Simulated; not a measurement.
Geometry optimisation: input, command and trajectory.

```yaml
crystal:
  lattice:
    - [3.9211705412, 0.0, 0.0]
    - [-1.9605852706, 3.3126020929, 0.0]
    - [0.0, 0.0, 3.8973386565]
  atoms:
    - { symbol: "Y", position: [-7.20974e-05, -0.0001430308, 0.0] }
    - { symbol: H, position: [0.3336917192, 0.6673958571, 0.0] }
    - { symbol: Se, position: [0.6663803782, 0.3327471738, 0.5] }
basis:
  ecutwfc: 420
kpoints:
  mp_grid: { grid: [9, 9, 8] }
hamiltonian:
  xc: pbe
scf:
  occupations: { method: gaussian, width: 0.02 }
output:
  forces: true
  stress: true
  eigenvalues: true
relax:
  adjacent_minimum: "off"
  f_tol: 0.008
  max_steps: 40
  cell: { stress_tol: 0.015, fix: [a, angles] }
```

```bash
dft run input.yaml --threads 1 --pin off --max-ram 1331MiB --backend cpu --events-out ev --progress --plain --runs-dir out
```

Level of theory: DFT PBE, scalar-relativistic, plane waves, PAW.

Of 4 frames 3 are shown, positions in Å and forces in eV/Å; the SCF threshold varies from step to step. Steps run on the plane waves of an earlier cell, with a Pulay correction in the pressure. The basis is chosen afresh for the last frame, the zero of the energies, and at times for earlier ones too; energy and pressure step there, also at an unchanged geometry. The mark taken_back stands on steps that the optimiser undid.

```xyz
3
Lattice="3.9212 0.0000 0.0000 -1.9606 3.3126 0.0000 0.0000 0.0000 3.8973" Properties=species:S:1:pos:R:3:forces:R:3 pbc="T T T" step=1 free_energy_over_end_meV_per_atom=0.06 pressure_GPa=-0.77
Y     0.0000   -0.0005    0.0000    0.0000   -0.0007    0.0000
H     0.0000    2.2108    0.0000    0.0000    0.0113    0.0000
Se    1.9606    1.1023    1.9487    0.0000   -0.0106    0.0000
3
Lattice="3.9212 0.0006 0.0000 -1.9601 3.3107 0.0000 0.0000 0.0000 3.9174" Properties=species:S:1:pos:R:3:forces:R:3 pbc="T T T" step=2 free_energy_over_end_meV_per_atom=0.11 pressure_GPa=-1.13 taken_back
Y     0.0000   -0.0012    0.0000   -0.0002   -0.0013    0.0000
H     0.0005    2.2151    0.0000   -0.0005   -0.0163    0.0000
Se    1.9606    1.0974    1.9587    0.0007    0.0177    0.0000
3
Lattice="3.9212 0.0000 0.0000 -1.9606 3.3127 0.0000 0.0000 0.0000 3.9063" Properties=species:S:1:pos:R:3:forces:R:3 pbc="T T T" step=4 free_energy_over_end_meV_per_atom=0.00 pressure_GPa=-0.95
Y     0.0000   -0.0008    0.0000    0.0001   -0.0003    0.0000
H    -0.0001    2.2129    0.0000    0.0002    0.0000    0.0000
Se    1.9606    1.1005    1.9531   -0.0003    0.0002    0.0000
```

Time and hardware: the PBE cell relaxation behind this (3 atoms in its input) needed 99 s of wall time on one thread (processor not recorded). The program was a development build.
